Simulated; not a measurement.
ZrO2: what each run costs

Cell: 12 atoms, space group P2_1/c, a = 5.091 Å, b = 5.209 Å, c = 5.232 Å, α = 90.00°, β = 98.71°, γ = 90.00°.

All runs are DFT with the program on 1 thread of Intel Xeon Platinum 8259CL CPU @ 2.50GHz (Skylake/Cascade Lake) (x86_64; 16 cores open to the job, memory cap 3.0 GiB, no GPU), a shared host.

Question: Rank the runs by wall time, shortest first.
A. single point at relaxed positions, PBE with spin–orbit coupling, gradients read without the response of the cores, 420 eV, 5×5×5 k-points, smearing 0.02 eV
B. single point, PBE, gradients read without the response of the cores, 420 eV, 5×5×5 k-points, smearing 0.02 eV
C. relaxation of the ions, PBE, gradients read without the response of the cores, 420 eV, 5×5×5 k-points, smearing 0.02 eV
D. single point at relaxed positions, r2SCAN, gradients read without the response of the cores, 500 eV, 5×5×5 k-points, smearing 0.02 eV

Answer: B (20 s, 0.58 GiB), D (44 s, 0.87 GiB), C (69 s, 0.63 GiB), A (2.6 min, 1.3 GiB).
